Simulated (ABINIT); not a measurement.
Crystal: CuTe.

```
Te Cu
1.0
     3.15500    0.00000    0.00000
     0.00000    4.09200    0.00000
     0.00000    0.00000    6.95600
Te Cu
2 2
Cartesian
  1.5775 2.0460 5.4166
  0.0000 0.0000 1.5394
  1.5775 0.0000 3.8070
  0.0000 2.0460 3.1490
```

Base run:

```yaml
Program: ABINIT 10.8.3 (patched build)
Functional: PBEsol
Potentials_or_basis: PseudoDojo NC SR PBEsol v0.4.1 standard
Cutoff: 1143 eV
k_mesh: 6 × 5 × 3
Occupations: fermi-dirac, width 0.05 eV
Spin: no spin polarisation
```

Its results: band gap on the k mesh none (metal or under the smearing width); pressure -3.1 GPa; largest force 0.381 eV/Å.

Task: The run is repeated on the same cell with these changes: functional from PBEsol to LDA; potentials or basis from PseudoDojo NC SR PBEsol v0.4.1 standard to PseudoDojo NC SR LDA v0.4.1 standard; cutoff from 1143 eV to 1252 eV. What comes out?

Result: Band gap on the k mesh none (metal or under the smearing width); pressure -5.0 GPa; largest force 0.626 eV/Å.

Caveats: this functional lacks dispersion, which binds the layers, so the pressure and a relaxed spacing across them are unreliable (some runs).

Not every run made on this cell is shown here.

Wall times with 4 atoms in the input: PBEsol single point, 2.4 min on 4 MPI ranks of Arm Neoverse V2; LDA single point, 11 min on one thread of Arm Neoverse V1. Launch command of the longer: `abinit run.abi > log 2>&1`. This isn't a like-for-like benchmark. The hosts were shared with other jobs, which can slow a run.
